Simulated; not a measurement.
# MgTe: stiffness from strained cells

Aim: the elastic tensor from the stress of slightly strained cells, and the moduli that follow. Runs: reference run (LAPW); unstrained (LAPW); film at in-plane strain -0.02 (LAPW); film at in-plane strain -0.01 (LAPW); film at in-plane strain -0.005 (LAPW); film at in-plane strain +0.005 (LAPW); film at in-plane strain +0.01 (LAPW); film at in-plane strain +0.02 (LAPW). Companion runs by PAW are cited.

Computed with an electronic-structure code (DFT LDA, all-electron LAPW, scalar-relativistic unless said, unless a step's input says otherwise).

## 1. The structure to begin with

It takes space group P6_3mc (No. 186, hexagonal). The conventional cell has a = 4.509 Å, b = 4.509 Å, c = 7.337 Å, α = 90.00°, β = 90.00°, γ = 120.00°. Around Mg (site symmetry 3m) lie 4 Te at 2.76 Å. Te (site symmetry 3m) has 4 Mg at 2.76 Å as nearest neighbours.

As a file:

```cif
data_structure
_symmetry_space_group_name_H-M 'P 1'
_symmetry_Int_Tables_number 1
_cell_length_a 4.5092
_cell_length_b 4.5092
_cell_length_c 7.3372
_cell_angle_alpha 90.000
_cell_angle_beta 90.000
_cell_angle_gamma 120.000
_cell_volume 129.20
loop_
_atom_site_label
_atom_site_type_symbol
_atom_site_fract_x
_atom_site_fract_y
_atom_site_fract_z
_atom_site_occupancy
Mg1 Mg 0.33333 0.66667 0.00427 1
Mg2 Mg 0.66667 0.33333 0.50427 1
Te1 Te 0.33333 0.66667 0.38073 1
Te2 Te 0.66667 0.33333 0.88073 1
```

Cartesian axes are those of the input's lattice vectors. The structure goes back to a database entry.

## 2. Reference run, fine mesh, LAPW

input.yaml

```yaml
crystal:
  lattice:
    - [4.50924419121, 0.0, 0.0]
    - [-2.25462209561, 3.90512002146, 0.0]
    - [0.0, 0.0, 7.33719872989]
  atoms:
    - { symbol: Mg, position: [0.333333333333, 0.666666666667, 0.004265556795] }
    - { symbol: Mg, position: [0.666666666667, 0.333333333333, 0.504265556795] }
    - { symbol: Te, position: [0.333333333333, 0.666666666667, 0.380734443205] }
    - { symbol: Te, position: [0.666666666667, 0.333333333333, 0.880734443205] }
kpoints:
  mp_grid: { grid: [6, 6, 4] }
scf:
  occupations: { method: fixed }
hamiltonian:
  xc: lda
  pseudopotentials: { kind: all_electron, lapw: { basis_error: 0.001 } }
output:
  forces: true
  stress: true
  eigenvalues: true
  eigenstates:
    nscf_kmesh: { grid: [10, 10, 6] }
    de_dk: true
    e_range: [-9, 12.42625713416]
checkpoint:
  write: ck
  write_wavefunctions: false
```

Command:

```console
dft run input.yaml --threads 1 --pin off --max-ram 3072MiB --backend cpu --events-out ev --progress --plain --runs-dir out
```

Standard output, shortened:

```text
LAPW: plane waves up to 7.387 Å⁻¹, error target 1.0e-3 eV per atom; small_component_spin mean_spin; Mg in spheres of 1.260 Å, 10 of its electrons in bands, Dirac shells []; Te in spheres of 1.497 Å, 24 of its electrons in bands, Dirac shells [] (how accurate: [...]
Pseudopotentials: kind: all_electron
Pseudopotential: Mg, LAPW, valence charge 10, lapw/all_electron/scalar/gaussian/Mg, Koelling and Harmon's equation, gaussian nucleus
Pseudopotential: Te, LAPW, valence charge 24, lapw/all_electron/scalar/gaussian/Te, Koelling and Harmon's equation, gaussian nucleus
Functional definition: SPW92
[...]
davidson cushion auto → on  (no smearing: the cushion is to keep the highest requested band from converging to the state above it; pin scf.eigensolver.cushion to override)
Crystal: 4 atoms, lattice volume = 129.202 Å³
Basis set: ecut = 207.9138325821044 eV, 881 PW (Γ), exchange–correlation at level 2
Bands: 41, of which v1, the nominal top of the filled ones, is band 34 counted from 1 (33 counted from 0)
Symmetry: 12 space group operations
Space group: P63mc (ITA 186), of the structure as read, at distance tolerance 5.1e-5 Å
k-points: 21 of 144 (time reversal used)
[...]
SCF iter   1: F=—  HF=-380325.863989 eV  |F-HF|=—  |Δ(HF+E_count)|=         —  Δρ=2.23e-2  dr2=1.33e0  ethr=1.95e-3  ⟨swp⟩=2.0  Hψ=5669  notcnv=0
[...]
SCF iter  12: F=-380325.418775 eV  HF=-380325.418775 eV  |F-HF|=2.91e-10  |Δ(HF+E_count)|=  2.91e-10  Δρ=2.56e-8  dr2=1.47e-12  ethr=4.21e-12 (applied; sched 1.00e-12)  ⟨swp⟩=2.0  Hψ=2625  notcnv=0
[...]
NSCF: frozen V_eff on 56 k-points
SCF converged after 12 iterations
Free energy (F): -380325.418775 eV
[...]
E sigma→0 (E₀):  -380325.418775 eV
Fermi energy:    5.474960 eV
[...]
--- Forces (eV/Å), atoms counted from 1 ---
  atom   1  Mg    -0.00000000    -0.00000000    -0.00034206
  atom   2  Mg     0.00000000     0.00000000    -0.00034206
  atom   3  Te    -0.00000000     0.00000000     0.00034183
  atom   4  Te     0.00000000    -0.00000000     0.00034183
[...]
--- Stress (GPa, compression-positive) ---
        0.034163       0.000000      -0.000000
        0.000000       0.034163       0.000000
        0.000000       0.000000       0.022061
  P = ⅓ Tr σ = 0.0301 GPa (0.301 kbar)
--- Band table (eV; the first three rows and the last of 21) ---
[...]
--- Fermi surface from the table of eigenstates not read: on its mesh, or on one of the eight of every second point, the electrons fill whole bands (an insulator's do; a metal wants a denser output.eigenstates.nscf_kmesh) ---
```

Run time: 73 s. Hardware: 1 thread of Arm Neoverse V1, shared host; peak memory 0.37 GiB.

## 3. Reference run, band extrema, LAPW

input.yaml

```yaml
crystal:
  lattice:
    - [4.50924419121, 0.0, 0.0]
    - [-2.25462209561, 3.90512002146, 0.0]
    - [0.0, 0.0, 7.33719872989]
  atoms:
    - { symbol: Mg, position: [0.333333333333, 0.666666666667, 0.004265556795] }
    - { symbol: Mg, position: [0.666666666667, 0.333333333333, 0.504265556795] }
    - { symbol: Te, position: [0.333333333333, 0.666666666667, 0.380734443205] }
    - { symbol: Te, position: [0.666666666667, 0.333333333333, 0.880734443205] }
kpoints:
  mp_grid: { grid: [6, 6, 4] }
scf:
  occupations: { method: fixed }
hamiltonian:
  xc: lda
  pseudopotentials: { kind: all_electron, lapw: { basis_error: 0.001 } }
output:
  eigenstates:
    kpoints:
      - [0.0, 0.0, 0.0]
      - [0.003588343, -0.001794171, 0.0]
      - [0.007176685, -0.003588343, 0.0]
      - [0.01435337, -0.007176685, 0.0]
      - [0.0, 0.003107596, 0.0]
      - [0.0, 0.006215192, 0.0]
      - [0.0, 0.012430383, 0.0]
      - [0.0, 0.0, 0.005838757]
      - [0.0, 0.0, 0.011677514]
      - [0.0, 0.0, 0.023355029]
      - [0.002537341, 0.000928731, 0.0]
      - [0.005074683, 0.001857463, 0.0]
      - [0.010149365, 0.003714926, 0.0]
      - [0.002537341, -0.001268671, 0.004128625]
      - [0.005074683, -0.002537341, 0.00825725]
      - [0.010149365, -0.005074683, 0.016514499]
      - [0.0, 0.002197402, 0.004128625]
      - [0.0, 0.004394804, 0.00825725]
      - [0.0, 0.008789608, 0.016514499]
      - [0.002071731, 0.000758306, 0.003371008]
      - [0.004143461, 0.001516612, 0.006742016]
      - [0.008286922, 0.003033224, 0.013484032]
      - [0.0, -0.499999999, 0.353625568]
      - [0.003588342, -0.501794171, 0.353625568]
      - [0.007176685, -0.503588342, 0.353625568]
      - [0.01435337, -0.507176685, 0.353625568]
      - [-0.003588343, -0.498205828, 0.353625568]
      - [-0.007176685, -0.496411657, 0.353625568]
      - [-0.01435337, -0.492823314, 0.353625568]
      - [0.0, -0.496892404, 0.353625568]
      - [0.0, -0.493784808, 0.353625568]
      - [0.0, -0.487569616, 0.353625568]
      - [0.0, -0.503107595, 0.353625568]
      - [0.0, -0.506215191, 0.353625568]
      - [0.0, -0.512430383, 0.353625568]
      - [0.0, -0.499999999, 0.359464326]
      - [0.0, -0.499999999, 0.365303083]
      - [0.0, -0.499999999, 0.376980597]
      - [0.0, -0.499999999, 0.347786811]
      - [0.0, -0.499999999, 0.341948054]
      - [0.0, -0.499999999, 0.330270539]
      - [0.002537341, -0.499071268, 0.353625568]
      - [0.005074683, -0.498142537, 0.353625568]
      - [0.010149365, -0.496285074, 0.353625568]
      - [0.002537341, -0.50126867, 0.357754193]
      - [0.005074683, -0.502537341, 0.361882818]
      - [0.010149365, -0.505074682, 0.370140068]
      - [-0.002537341, -0.498731329, 0.349496944]
      - [-0.005074683, -0.497462658, 0.345368319]
      - [-0.010149365, -0.494925317, 0.337111069]
      - [0.0, -0.497802597, 0.357754193]
      - [0.0, -0.495605195, 0.361882818]
      - [0.0, -0.491210391, 0.370140068]
      - [0.0, -0.502197402, 0.349496944]
      - [0.0, -0.504394804, 0.345368319]
      - [0.0, -0.508789608, 0.337111069]
      - [0.00207173, -0.499241693, 0.356996576]
      - [0.004143461, -0.498483387, 0.360367585]
      - [0.008286922, -0.496966775, 0.367109601]
      - [-0.002071731, -0.500758305, 0.35025456]
      - [-0.004143461, -0.501516611, 0.346883552]
      - [-0.008286922, -0.503033223, 0.340141536]
      - [0.0, -0.5, 0.0]
      - [0.003588343, -0.501794171, 0.0]
      - [0.007176685, -0.503588343, 0.0]
      - [0.01435337, -0.507176685, 0.0]
      - [0.0, -0.496892404, 0.0]
      - [0.0, -0.493784808, 0.0]
      - [0.0, -0.487569617, 0.0]
      - [0.0, -0.5, 0.005838757]
      - [0.0, -0.5, 0.011677514]
      - [0.0, -0.5, 0.023355029]
      - [0.002537341, -0.499071269, 0.0]
      - [0.005074683, -0.498142537, 0.0]
      - [0.010149365, -0.496285074, 0.0]
      - [0.002537341, -0.501268671, 0.004128625]
      - [0.005074683, -0.502537341, 0.00825725]
      - [0.010149365, -0.505074683, 0.016514499]
      - [0.0, -0.497802598, 0.004128625]
      - [0.0, -0.495605196, 0.00825725]
      - [0.0, -0.491210392, 0.016514499]
      - [0.002071731, -0.499241694, 0.003371008]
      - [0.004143461, -0.498483388, 0.006742016]
      - [0.008286922, -0.496966776, 0.013484032]
      - [0.0, 0.0, 0.0]
      - [0.003588343, -0.001794171, 0.0]
      - [0.007176685, -0.003588343, 0.0]
      - [0.01435337, -0.007176685, 0.0]
      - [0.0, 0.003107596, 0.0]
      - [0.0, 0.006215192, 0.0]
      - [0.0, 0.012430383, 0.0]
      - [0.0, 0.0, 0.005838757]
      - [0.0, 0.0, 0.011677514]
      - [0.0, 0.0, 0.023355029]
      - [0.002537341, 0.000928731, 0.0]
      - [0.005074683, 0.001857463, 0.0]
      - [0.010149365, 0.003714926, 0.0]
      - [0.002537341, -0.001268671, 0.004128625]
      - [0.005074683, -0.002537341, 0.00825725]
      - [0.010149365, -0.005074683, 0.016514499]
      - [0.0, 0.002197402, 0.004128625]
      - [0.0, 0.004394804, 0.00825725]
      - [0.0, 0.008789608, 0.016514499]
      - [0.002071731, 0.000758306, 0.003371008]
      - [0.004143461, 0.001516612, 0.006742016]
      - [0.008286922, 0.003033224, 0.013484032]
    de_dk: true
    e_range: [-3, 5.426636527703]
checkpoint:
  read: ck
  post_process_only: true
```

Command:

```console
dft run input.yaml --threads 1 --pin off --max-ram 3072MiB --backend cpu --events-out ev --progress --plain --runs-dir out
```

Standard output, shortened:

```text
LAPW: plane waves up to 7.387 Å⁻¹, error target 1.0e-3 eV per atom; small_component_spin mean_spin; Mg in spheres of 1.260 Å, 10 of its electrons in bands, Dirac shells []; Te in spheres of 1.497 Å, 24 of its electrons in bands, Dirac shells [] (how accurate: [...]
[... 4 set-up lines as earlier in the session ...]
[...]
Crystal: 4 atoms, lattice volume = 129.202 Å³
Basis set: ecut = 207.9138325821044 eV, 881 PW (Γ), exchange–correlation at level 2
Bands: 41, of which v1, the nominal top of the filled ones, is band 34 counted from 1 (33 counted from 0)
[... 2 set-up lines as earlier in the session ...]
k-points: 21 of 144 (time reversal used)
[...]
Stability of the state it starts from, as read at its close in the unpolarized treatment: not read negative (Ritz values of 1 − χ₀K, real part plus size of imaginary part, from 0.97 to 0.99, by its mixing steps under the symmetry group of the SCF that read it)
[...]
NSCF: frozen V_eff on 21 k-points
SCF 1: post-processed at a frozen density
NSCF: frozen V_eff on 106 k-points
post-processed at a frozen density (a non-self-consistent diagonalisation pass)
Frozen density: held to its close (this run's Kohn–Sham map moves it by 0.921 times the closing residual that it is held to, a close tighter than 2.5e-8 e/Å³ being held as that figure; up to 4 times is held)
Free energy (F): -380325.418775 eV
[...]
E sigma→0 (E₀):  -380325.418775 eV
Fermi energy:    5.474960 eV
[...]
--- Band table (eV; the first three rows and the last of 21) ---
[...]
```

It took 72 s on 1 thread of Arm Neoverse V1, shared host; peak memory 0.42 GiB.

## 4. Unstrained, LAPW

input.yaml

```yaml
crystal:
  lattice:
    - [4.50924419121, 0.0, 0.0]
    - [-2.25462209561, 3.90512002146, 0.0]
    - [0.0, 0.0, 7.33719872989]
  atoms:
    - { symbol: Mg, position: [0.333333333333, 0.666666666667, 0.004265556795] }
    - { symbol: Mg, position: [0.666666666667, 0.333333333333, 0.504265556795] }
    - { symbol: Te, position: [0.333333333333, 0.666666666667, 0.380734443205] }
    - { symbol: Te, position: [0.666666666667, 0.333333333333, 0.880734443205] }
kpoints:
  mp_grid: { grid: [6, 6, 4] }
scf:
  occupations: { method: fixed }
  convergence: { dr2_threshold: 1.0e-10 }
hamiltonian:
  xc: lda
  pseudopotentials: { kind: all_electron, lapw: { basis_error: 0.0005 } }
output:
  forces: true
  stress: true
  eigenstates:
    kpoints:
      - [0.0, 0.0, 0.0]
      - [0.5, -0.499999999, -0.353625568]
      - [0.0, 0.499999999, -0.353625568]
      - [0.5, 0.0, -0.353625568]
      - [0.5, -0.5, 0.0]
      - [0.0, 0.5, 0.0]
      - [0.5, 0.0, 0.0]
      - [0.0, 0.0, -0.5]
      - [-0.5, 0.0, -0.5]
      - [-0.5, 0.5, -0.5]
      - [0.0, -0.5, -0.5]
  eigenvalues: true
```

Command:

```console
dft run input.yaml --threads 1 --pin off --max-ram 3072MiB --backend cpu --events-out ev --progress --plain --runs-dir out
```

Standard output, shortened:

```text
LAPW: plane waves up to 7.712 Å⁻¹, error target 5.0e-4 eV per atom; small_component_spin mean_spin; Mg in spheres of 1.262 Å, 10 of its electrons in bands, Dirac shells []; Te in spheres of 1.495 Å, 24 of its electrons in bands, Dirac shells [] (how accurate: [...]
[... 4 set-up lines as earlier in the session ...]
[...]
davidson cushion auto → on  (no smearing: the cushion is to keep the highest requested band from converging to the state above it; pin scf.eigensolver.cushion to override)
Crystal: 4 atoms, lattice volume = 129.202 Å³
[...]
the basis was enlarged: its passes take 98.1 KiB over the memory plan, 1 of 1 planned eigensolver slots
[...]
SCF iter  10: F=-380325.419434 eV  HF=-380325.419434 eV  |F-HF|=4.07e-10  |Δ(HF+E_count)|=   1.34e-9  Δρ=1.71e-7  dr2=5.46e-11  ethr=4.58e-12 (applied; sched 2.68e-12)  ⟨swp⟩=3.0  Hψ=2812  notcnv=0
[...]
NSCF: frozen V_eff on 11 k-points
SCF converged after 10 iterations
Free energy (F): -380325.419434 eV
[...]
E sigma→0 (E₀):  -380325.419434 eV
Fermi energy:    5.474958 eV
[...]
--- Forces (eV/Å), atoms counted from 1 ---
  atom   1  Mg    -0.00000000    -0.00000000    -0.00033687
  atom   2  Mg     0.00000000     0.00000000    -0.00033687
  atom   3  Te    -0.00000000     0.00000000     0.00033563
  atom   4  Te     0.00000000    -0.00000000     0.00033563
[...]
--- Stress (GPa, compression-positive) ---
        0.032741       0.000000       0.000000
        0.000000       0.032741       0.000000
       -0.000000       0.000000       0.020581
  P = ⅓ Tr σ = 0.0287 GPa (0.287 kbar)
--- Band table (eV; the first three rows and the last of 21) ---
[...]
```

It took 51 s on 1 thread of Arm Neoverse V1, shared host; peak memory 0.39 GiB.

## 5. Film at in-plane strain -0.02, LAPW

input.yaml

```yaml
crystal:
  lattice:
    - [4.41905930739, 0.0, 0.0]
    - [-2.20952965369, 3.82701762103, 0.0]
    - [0.0, 0.0, 7.47103727579]
  atoms:
    - { symbol: Mg, position: [0.333333333333, 0.666666666667, 0.008185114044] }
    - { symbol: Mg, position: [0.666666666667, 0.333333333333, 0.508185114044] }
    - { symbol: Te, position: [0.333333333333, 0.666666666667, 0.376814885956] }
    - { symbol: Te, position: [0.666666666667, 0.333333333333, 0.876814885956] }
kpoints:
  mp_grid: { grid: [6, 6, 4] }
scf:
  occupations: { method: fixed }
  convergence: { dr2_threshold: 1.0e-10 }
hamiltonian:
  xc: lda
  pseudopotentials: { kind: all_electron, lapw: { basis_error: 0.0005 } }
output:
  forces: true
  stress: true
  eigenstates:
    kpoints:
      - [0.0, 0.0, 0.0]
      - [0.5, -0.499999999, -0.353625568]
      - [0.0, 0.499999999, -0.353625568]
      - [0.5, 0.0, -0.353625568]
      - [0.5, -0.5, 0.0]
      - [0.0, 0.5, 0.0]
      - [0.5, 0.0, 0.0]
      - [0.0, 0.0, -0.5]
      - [-0.5, 0.0, -0.5]
      - [-0.5, 0.5, -0.5]
      - [0.0, -0.5, -0.5]
  eigenvalues: true
```

Command:

```console
dft run input.yaml --threads 1 --pin off --max-ram 3072MiB --backend cpu --events-out ev --progress --plain --runs-dir out
```

Standard output, shortened:

```text
LAPW: plane waves up to 7.798 Å⁻¹, error target 5.0e-4 eV per atom; small_component_spin mean_spin; Mg in spheres of 1.251 Å, 10 of its electrons in bands, Dirac shells []; Te in spheres of 1.482 Å, 24 of its electrons in bands, Dirac shells [] (how accurate: [...]
[... 4 set-up lines as earlier in the session ...]
[...]
davidson cushion auto → on  (no smearing: the cushion is to keep the highest requested band from converging to the state above it; pin scf.eigensolver.cushion to override)
Crystal: 4 atoms, lattice volume = 126.349 Å³
[...]
the basis was enlarged: its passes take 98.1 KiB over the memory plan, 1 of 1 planned eigensolver slots
[...]
SCF iter  11: F=-380325.397981 eV  HF=-380325.397981 eV  |F-HF|=0.00e0  |Δ(HF+E_count)|=  2.33e-10  Δρ=1.21e-7  dr2=2.59e-11  ethr=4.21e-12 (applied; sched 1.00e-12)  ⟨swp⟩=2.0  Hψ=2625  notcnv=0
[...]
NSCF: frozen V_eff on 11 k-points
SCF converged after 11 iterations
Free energy (F): -380325.397981 eV
[...]
E sigma→0 (E₀):  -380325.397981 eV
Fermi energy:    5.801583 eV
[...]
--- Forces (eV/Å), atoms counted from 1 ---
  atom   1  Mg     0.00000000     0.00000000     0.00102735
  atom   2  Mg    -0.00000000    -0.00000000     0.00102735
  atom   3  Te     0.00000000    -0.00000000    -0.00102769
  atom   4  Te     0.00000000     0.00000000    -0.00102769
[...]
--- Stress (GPa, compression-positive) ---
        1.340682      -0.000000       0.000000
       -0.000000       1.340682       0.000000
        0.000000      -0.000000       0.022825
  P = ⅓ Tr σ = 0.9014 GPa (9.014 kbar)
--- Band table (eV; the first three rows and the last of 21) ---
[...]
```

Wall time 54 s (1 thread of Arm Neoverse V1, shared host); peak memory 0.39 GiB.

## 6. Film at in-plane strain -0.01, LAPW

input.yaml

```yaml
crystal:
  lattice:
    - [4.4641517493, 0.0, 0.0]
    - [-2.23207587465, 3.86606882124, 0.0]
    - [0.0, 0.0, 7.40428830782]
  atoms:
    - { symbol: Mg, position: [0.333333333333, 0.666666666667, 0.006242863207] }
    - { symbol: Mg, position: [0.666666666667, 0.333333333333, 0.506242863207] }
    - { symbol: Te, position: [0.333333333333, 0.666666666667, 0.378757136793] }
    - { symbol: Te, position: [0.666666666667, 0.333333333333, 0.878757136793] }
kpoints:
  mp_grid: { grid: [6, 6, 4] }
scf:
  occupations: { method: fixed }
  convergence: { dr2_threshold: 1.0e-10 }
hamiltonian:
  xc: lda
  pseudopotentials: { kind: all_electron, lapw: { basis_error: 0.0005 } }
output:
  forces: true
  stress: true
  eigenstates:
    kpoints:
      - [0.0, 0.0, 0.0]
      - [0.5, -0.499999999, -0.353625568]
      - [0.0, 0.499999999, -0.353625568]
      - [0.5, 0.0, -0.353625568]
      - [0.5, -0.5, 0.0]
      - [0.0, 0.5, 0.0]
      - [0.5, 0.0, 0.0]
      - [0.0, 0.0, -0.5]
      - [-0.5, 0.0, -0.5]
      - [-0.5, 0.5, -0.5]
      - [0.0, -0.5, -0.5]
  eigenvalues: true
```

Command:

```console
dft run input.yaml --threads 1 --pin off --max-ram 3072MiB --backend cpu --events-out ev --progress --plain --runs-dir out
```

Standard output, shortened:

```text
LAPW: plane waves up to 7.756 Å⁻¹, error target 5.0e-4 eV per atom; small_component_spin mean_spin; Mg in spheres of 1.256 Å, 10 of its electrons in bands, Dirac shells []; Te in spheres of 1.488 Å, 24 of its electrons in bands, Dirac shells [] (how accurate: [...]
[... 4 set-up lines as earlier in the session ...]
[...]
davidson cushion auto → on  (no smearing: the cushion is to keep the highest requested band from converging to the state above it; pin scf.eigensolver.cushion to override)
Crystal: 4 atoms, lattice volume = 127.789 Å³
[...]
the basis was enlarged: its passes take 98.1 KiB over the memory plan, 1 of 1 planned eigensolver slots
[...]
SCF iter  11: F=-380325.413949 eV  HF=-380325.413949 eV  |F-HF|=5.24e-10  |Δ(HF+E_count)|=  2.33e-10  Δρ=1.08e-7  dr2=2.01e-11  ethr=4.21e-12 (applied; sched 1.00e-12)  ⟨swp⟩=2.0  Hψ=2625  notcnv=0
[...]
NSCF: frozen V_eff on 11 k-points
SCF converged after 11 iterations
Free energy (F): -380325.413949 eV
[...]
E sigma→0 (E₀):  -380325.413949 eV
Fermi energy:    5.627562 eV
[...]
--- Forces (eV/Å), atoms counted from 1 ---
  atom   1  Mg    -0.00000000    -0.00000000     0.00018607
  atom   2  Mg     0.00000000     0.00000000     0.00018607
  atom   3  Te     0.00000000     0.00000000    -0.00018686
  atom   4  Te     0.00000000    -0.00000000    -0.00018686
[...]
--- Stress (GPa, compression-positive) ---
        0.674085       0.000000       0.000000
        0.000000       0.674085       0.000000
        0.000000       0.000000       0.024583
  P = ⅓ Tr σ = 0.4576 GPa (4.576 kbar)
--- Band table (eV; the first three rows and the last of 21) ---
[...]
```

It took 55 s on 1 thread of Arm Neoverse V1, shared host; peak memory 0.39 GiB.

[end of part 1 of 2]
